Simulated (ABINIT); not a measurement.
# TaSe2 (P-3m1) in ABINIT: notebook

The runs below take TaSe2 through band structure, equation of state, with revPBE, LDA, PBE, BLYP.

All numbers are computed with ABINIT 10.8.3 (patched build); they aren't measurements. Logs are shortened: lines on timing, memory, paths and dates and some standing lists are left out, and cuts for length are marked. The log counts tension as positive stress, the text compression.

### 1 Starting point

It takes space group P-3m1 (No. 164, trigonal). The conventional cell has a = 3.510 Å, b = 3.510 Å, c = 6.600 Å, α = 90.00°, β = 90.00°, γ = 120.00°. Ta (site symmetry -3m) is surrounded by 6 Se at 2.60 Å. Se (site symmetry 3m) has 3 Ta at 2.60 Å as nearest neighbours.

The cell is a database's computed one.

### 2 Band structure, revPBE

Contents of run.abi:

```
ndtset 2

pp_dirpath "./"
pseudos "Ta.GGA_PBE-JTH.xml, Se.GGA_PBE-JTH.xml"

acell 6.6326508515 6.6326508516 12.4714343589
rprim
     1.0000000000     0.0000000000     0.0000000000
    -0.5000000000     0.8660254038     0.0000000000
     0.0000000000     0.0000000000     1.0000000000
ntypat 2
znucl 73 34
natom 3
typat 1 2 2
xcart
     0.0000000000     0.0000000000     0.0000000000
    -0.0000000004     3.8293627548     3.0755463802
     3.3163254261     1.9146813771     9.3958879787

ecut 15.0
pawecutdg 30.0

ixc 14

occopt 3
tsmear 0.05 eV

nstep 100

iomode 3
prtwf 0
prteig 0
prtebands 0
prtden1 1

kptopt1 1
ngkpt1 9 9 4
nshiftk1 1
shiftk1 0.0 0.0 0.0
nband1 17
tolvrs1 1.0e-9

iscf2 -2
getden2 1
nband2 21
nbdbuf2 2
tolwfr2 1.0e-12
kptopt2 -7
ndivsm2 6
prteig2 1
prtvol2 -3
kptbounds2
     0.0000000000     0.0000000000     0.0000000000
     0.5000000000     0.0000000000     0.0000000000
     0.3333333333     0.3333333333     0.0000000000
     0.0000000000     0.0000000000     0.0000000000
     0.0000000000     0.0000000000     0.5000000000
     0.5000000000     0.0000000000     0.5000000000
     0.3333333333     0.3333333333     0.5000000000
     0.0000000000     0.0000000000     0.5000000000
```

Potentials or basis: JTH PAW PBE v2.0.

Run with:

```
$ abinit run.abi > log 2>&1
```

run.abo:

```text
.Version 10.8.3 of ABINIT
 DATASET    1 : space group P-3 m 1 (#164); Bravais hP (primitive hexag.)
================================================================================
 Values of the parameters that define the memory need for DATASET  1.
     intxc =       0    ionmov =       0      iscf =      17    lmnmax =      18
     lnmax =       6     mgfft =      45  mpssoang =       3    mqgrid =    3075
     natom =       3  nloc_mem =       2    nspden =       1   nspinor =       1
    nsppol =       1      nsym =      12    n1xccc =       1    ntypat =       2
    occopt =       3   xclevel =       2
       mpw =        1331          nfft =       25920          nkpt =          43
 PAW method is used; the additional fine FFT grid is defined by:
   mgfftf=        64    nfftf =     82944
================================================================================
================================================================================

 DATASET    2 : space group P-3 m 1 (#164); Bravais hP (primitive hexag.)
================================================================================
 Values of the parameters that define the memory need for DATASET  2.
     intxc =       0    ionmov =       0      iscf =      -2    lmnmax =      18
     lnmax =       6     mgfft =      45  mpssoang =       3    mqgrid =    3075
     natom =       3  nloc_mem =       2    nspden =       1   nspinor =       1
    nsppol =       1      nsym =      12    n1xccc =       1    ntypat =       2
    occopt =       3   xclevel =       2
       mpw =        1332          nfft =       25920          nkpt =          79
 PAW method is used; the additional fine FFT grid is defined by:
   mgfftf=        64    nfftf =     82944
================================================================================
================================================================================

--------------------------------------------------------------------------------
------------- Echo of variables that govern the present computation ------------
--------------------------------------------------------------------------------
 -outvars: echo values of preprocessed input variables --------
            acell      6.6326508515E+00  6.6326508516E+00  1.2471434359E+01 Bohr
              amu      1.80947900E+02  7.89600000E+01
             ecut      1.50000000E+01 Hartree
           getden1          0
           getden2          1
             iscf1         17
             iscf2         -2
              ixc          14
           jdtset        1    2
           kptopt1          1
           kptopt2         -7
         kptrlatt        9    0    0      0    9    0      0    0    4
          kptrlen1     4.98857374E+01
          kptrlen2     3.00000000E+01
            natom           3
            nband1         17
            nband2         21
           nbdbuf1          0
           nbdbuf2          2
           ndtset           2
           ndivsm1          0
           ndivsm2          6
            ngfft          24      24      45
          ngfftdg          36      36      64
             nkpt1         43
             nkpt2         79
            nstep         100
             nsym          12
           ntypat           2
           occopt           3
        pawecutdg      3.00000000E+01 Hartree
         pawxcdev           0
        prtebands           0
           prteig1          0
           prteig2          1
           prtvol1          0
           prtvol2         -3
            prtwf           0
            rprim      1.0000000000E+00  0.0000000000E+00  0.0000000000E+00
                      -5.0000000000E-01  8.6602540380E-01  0.0000000000E+00
                       0.0000000000E+00  0.0000000000E+00  1.0000000000E+00
           shiftk1     0.00000000E+00  0.00000000E+00  0.00000000E+00
           shiftk2     5.00000000E-01  5.00000000E-01  5.00000000E-01
          spgroup         164
           tolvrs1     1.00000000E-09
           tolvrs2     0.00000000E+00
           tolwfr1     0.00000000E+00
           tolwfr2     1.00000000E-12
           tsmear      1.83746611E-03 Hartree
            typat      1  2  2
           useylm           1
           xangst      0.0000000000E+00  0.0000000000E+00  0.0000000000E+00
                      -1.7638838751E-11  2.0264115007E+00  1.6275090544E+00
                       1.7549238380E+00  1.0132057503E+00  4.9720897912E+00
            xcart      0.0000000000E+00  0.0000000000E+00  0.0000000000E+00
                      -3.3332574418E-11  3.8293627547E+00  3.0755463802E+00
                       3.3163254257E+00  1.9146813773E+00  9.3958879787E+00
             xred      0.0000000000E+00  0.0000000000E+00  0.0000000000E+00
                       3.3333333333E-01  6.6666666667E-01  2.4660727000E-01
                       6.6666666667E-01  3.3333333333E-01  7.5339273000E-01
            znucl       73.00000   34.00000

================================================================================
[... 243 lines left out ...]

 getcut: wavevector=  0.0000  0.0000  0.0000  ngfft=  24  24  45
         ecut(hartree)=     15.000   => boxcut(ratio)=   2.02360

 Fine grid specifications (used for densities):

 getcut: wavevector=  0.0000  0.0000  0.0000  ngfft=  36  36  64
         ecut(hartree)=     30.000   => boxcut(ratio)=   2.08132
--------------------------------------------------------------------------------

================================================================================
 Non-SCF case, kpt    1 (  0.00000  0.00000  0.00000), residuals and eigenvalues=
  3.50E-13  4.85E-13  8.07E-13  8.39E-13  3.90E-13  6.04E-13  9.92E-13  4.08E-13
  5.63E-13  6.88E-13  5.64E-13  6.29E-13  5.34E-13  2.66E-13  3.59E-13  7.89E-13
  1.43E-13  4.45E-13  2.56E-13  5.57E-10  6.41E-07
 -2.4920E+00 -1.2580E+00 -1.2580E+00 -1.2564E+00 -4.9708E-01 -4.4729E-01
 -1.9179E-01 -7.7497E-02 -7.7497E-02 -8.1043E-03  3.5592E-02  3.5592E-02
  4.0760E-02  4.7623E-02  4.7623E-02  1.8389E-01  1.8389E-01  2.0137E-01
  2.3213E-01  3.7802E-01  3.7802E-01
 Non-SCF case, kpt    2 (  0.03846  0.00000  0.00000), residuals and eigenvalues=
  6.50E-13  3.10E-13  4.63E-13  2.75E-13  4.05E-13  6.17E-13  4.86E-13  4.30E-13
  9.05E-13  5.99E-13  2.01E-13  3.52E-13  5.38E-13  4.86E-13  3.06E-13  7.15E-13
[... 607 lines left out ...]
  9.43E-13  8.01E-13  9.39E-13  1.62E-13  2.10E-13  5.34E-13  3.77E-13  6.00E-13
  3.92E-13  7.96E-13  6.13E-13  1.61E-07  6.63E-05
 -2.4920E+00 -1.2581E+00 -1.2580E+00 -1.2564E+00 -4.9057E-01 -4.5648E-01
 -1.6078E-01 -8.6657E-02 -7.6478E-02 -6.5127E-02  2.1005E-02  2.5474E-02
  5.1598E-02  5.3070E-02  7.2112E-02  1.8709E-01  1.9140E-01  2.4397E-01
  2.6803E-01  3.5127E-01  3.7582E-01
 Non-SCF case, kpt   79 (  0.00000  0.00000  0.50000), residuals and eigenvalues=
  4.27E-13  7.71E-13  3.69E-13  8.90E-13  4.82E-13  2.51E-13  3.36E-13  6.94E-13
  6.20E-13  4.03E-13  7.60E-13  5.55E-13  3.77E-13  3.40E-13  4.46E-13  3.00E-13
  6.32E-13  6.18E-13  9.27E-13  2.77E-07  1.19E-09
 -2.4920E+00 -1.2580E+00 -1.2580E+00 -1.2564E+00 -4.9126E-01 -4.5670E-01
 -1.6164E-01 -7.6820E-02 -7.6820E-02 -7.4545E-02  3.2285E-02  3.2285E-02
  4.7252E-02  4.7252E-02  6.7396E-02  1.9213E-01  1.9213E-01  2.3844E-01
  2.6534E-01  3.4931E-01  3.8128E-01

--- !ResultsGS
iteration_state: {dtset: 2, }
comment   : Summary of ground state results
lattice_vectors:
- [  6.6326509,   0.0000000,   0.0000000, ]
- [ -3.3163254,   5.7440441,   0.0000000, ]
- [  0.0000000,   0.0000000,  12.4714344, ]
lattice_lengths: [   6.63265,    6.63265,   12.47143, ]
lattice_angles: [ 90.000,  90.000, 120.000, ] # degrees, (23, 13, 12)
lattice_volume:   4.7513969E+02
convergence: {deltae:  0.000E+00, res2:  0.000E+00, residm:  9.994E-13, diffor:  0.000E+00, }
etotal    :  -7.80679825E+01
entropy   :   0.00000000E+00
fermie    :   4.17428385E-02
cartesian_stress_tensor: null
pressure_GPa: null
xred      :
- [  0.0000E+00,   0.0000E+00,   0.0000E+00, Ta]
- [  3.3333E-01,   6.6667E-01,   2.4661E-01, Se]
- [  6.6667E-01,   3.3333E-01,   7.5339E-01, Se]
cartesian_forces: null
force_length_stats: {min: null, max: null, mean: null, }
...

 Integrated electronic density in atomic spheres:
 ------------------------------------------------
 Atom  Sphere_radius  Integrated_density
    1        2.41973         10.45496322
    2        2.21132          4.01387202
    3        2.21132          4.01387202

================================================================================

 ----iterations are completed or convergence reached----

 Mean square residual over all n,k,spin=   57.341E-14; max=  99.943E-14
 reduced coordinates (array xred) for    3 atoms
       0.000000000000      0.000000000000      0.000000000000
       0.333333333333      0.666666666667      0.246607269997
       0.666666666667      0.333333333333      0.753392730003

 cartesian coordinates (angstrom) at end:
    1      0.00000000000000     0.00000000000000     0.00000000000000
    2     -0.00000000001764     2.02641150068311     1.62750905437293
    3      1.75492383804571     1.01320575034156     4.97208979115237
 length scales=  6.632650851500  6.632650851600 12.471434358900 bohr
              =  3.509847676109  3.509847676162  6.599598845525 angstroms
 Eigenvalues (hartree) for nkpt=  79  k points:
 kpt#   1, nband= 21, wtk=  1.00000, kpt=  0.0000  0.0000  0.0000 (reduced coord)
  -2.49202   -1.25803   -1.25803   -1.25637   -0.49708   -0.44729   -0.19179   -0.07750
  -0.07750   -0.00810    0.03559    0.03559    0.04076    0.04762    0.04762    0.18389
   0.18389    0.20137    0.23213    0.37802    0.37802
 kpt#   2, nband= 21, wtk=  1.00000, kpt=  0.0385  0.0000  0.0000 (reduced coord)
  -2.49202   -1.25813   -1.25805   -1.25636   -0.49638   -0.44713   -0.19085   -0.07970
  -0.07714   -0.00694    0.02322    0.02840    0.04200    0.05404    0.05476    0.18006
   0.18358    0.20571    0.23845    0.37468    0.38073
 kpt#   3, nband= 21, wtk=  1.00000, kpt=  0.0769  0.0000  0.0000 (reduced coord)
  -2.49201   -1.25839   -1.25812   -1.25631   -0.49431   -0.44669   -0.18807   -0.08548
  -0.07614   -0.00487    0.00393    0.01773    0.04131    0.06154    0.06523    0.17263
   0.18290    0.21761    0.25324    0.36723    0.38862
 kpt#   4, nband= 21, wtk=  1.00000, kpt=  0.1154  0.0000  0.0000 (reduced coord)
  -2.49199   -1.25882   -1.25821   -1.25622   -0.49092   -0.44596   -0.18352   -0.09319
  -0.07467   -0.01962   -0.00193    0.00742    0.03941    0.06745    0.07509    0.16667
   0.18246    0.23417    0.27108    0.35981    0.40119
 kpt#   5, nband= 21, wtk=  1.00000, kpt=  0.1538  0.0000  0.0000 (reduced coord)
[... 285 lines left out ...]
  -0.07450   -0.04772   -0.01838    0.00089    0.05421    0.06954    0.09383    0.16557
   0.18493    0.27384    0.28477    0.35314    0.35812
 kpt#  77, nband= 21, wtk=  1.00000, kpt=  0.0444  0.0444  0.5000 (reduced coord)
  -2.49201   -1.25840   -1.25812   -1.25631   -0.48850   -0.45584   -0.15825   -0.09745
  -0.07557   -0.05563    0.00197    0.01365    0.05382    0.06190    0.08272    0.17636
   0.18907    0.25698    0.27535    0.35522    0.36371
 kpt#  78, nband= 21, wtk=  1.00000, kpt=  0.0222  0.0222  0.5000 (reduced coord)
  -2.49202   -1.25811   -1.25805   -1.25636   -0.49057   -0.45648   -0.16078   -0.08666
  -0.07648   -0.06513    0.02100    0.02547    0.05160    0.05307    0.07211    0.18709
   0.19140    0.24397    0.26803    0.35127    0.37582
 kpt#  79, nband= 21, wtk=  1.00000, kpt=  0.0000  0.0000  0.5000 (reduced coord)
  -2.49202   -1.25803   -1.25803   -1.25639   -0.49126   -0.45670   -0.16164   -0.07682
  -0.07682   -0.07455    0.03229    0.03229    0.04725    0.04725    0.06740    0.19213
   0.19213    0.23844    0.26534    0.34931    0.38128

== END DATASET(S) ==============================================================
================================================================================

 -outvars: echo values of variables after computation  --------
            acell      6.6326508515E+00  6.6326508516E+00  1.2471434359E+01 Bohr
           etotal1    -7.8067982547E+01
            fcart1    -5.4129091237E-29 -3.1251445396E-29 -0.0000000000E+00
                       7.5780727732E-28 -8.7504047108E-28  6.9489142098E-03
                      -7.0367818609E-28  9.0629191648E-28 -6.9489142098E-03
            rprim      1.0000000000E+00  0.0000000000E+00  0.0000000000E+00
                      -5.0000000000E-01  8.6602540380E-01  0.0000000000E+00
                       0.0000000000E+00  0.0000000000E+00  1.0000000000E+00
           strten1    -5.9154533587E-05 -5.9154534603E-05 -1.2886062862E-04
                       0.0000000000E+00  0.0000000000E+00  1.3375810573E-13
           xangst      0.0000000000E+00  0.0000000000E+00  0.0000000000E+00
                      -1.7638838751E-11  2.0264115007E+00  1.6275090544E+00
                       1.7549238380E+00  1.0132057503E+00  4.9720897912E+00
             xred      0.0000000000E+00  0.0000000000E+00  0.0000000000E+00
                       3.3333333333E-01  6.6666666667E-01  2.4660727000E-01
                       6.6666666667E-01  3.3333333333E-01  7.5339273000E-01
 Calculation completed.
```

Run time: 67 s. Hardware: 1 thread of Arm Neoverse V2, shared host; peak memory 0.13 GiB.

Results:

```yaml
Free_energy: -2124.3380 eV
Largest_force: 0.357 eV/Å
Band_gap_on_the_k_mesh: none (metal or under the smearing width)
Valence_electrons_inside_the_program's_atomic_spheres: Ta 10.46; Se 4.01
```

Forces in eV/Å, atoms in the order of the input:
```
Ta   0.000  0.000  0.000
Se   0.000  0.000  0.357
Se   0.000  0.000 -0.357
```

Levels at the corners of the path, in eV from the Fermi level:
```tsv
point	band 9	band 10	band 11	band 12	band 13	band 14	band 15	band 16
Γ	-3.24	-1.36	-0.17	-0.17	-0.03	0.16	0.16	3.87
M	-3.99	-3.32	-3.06	-1.69	-0.87	2.11	2.61	3.76
K	-4.86	-3.43	-3.43	-3.13	1.25	1.78	1.78	3.62
Γ	-3.24	-1.36	-0.17	-0.17	-0.03	0.16	0.16	3.87
A	-3.23	-3.16	-0.26	-0.26	0.15	0.15	0.70	4.09
L	-3.98	-3.40	-2.22	-1.51	-1.15	2.11	2.60	4.10
H	-4.92	-3.49	-3.26	-3.26	1.27	1.28	1.28	4.47
A	-3.23	-3.16	-0.26	-0.26	0.15	0.15	0.70	4.09
```

Caveat: the cutoff is too short for stress, so the log's stress isn't used; the PAW data sets were made with another functional, which shifts forces and pressure a little; spin-orbit coupling is left out, which moves the levels of the heavy elements; this functional lacks dispersion, which binds the layers, so the pressure and a relaxed spacing across them are unreliable.

[end of part 1 of 3]
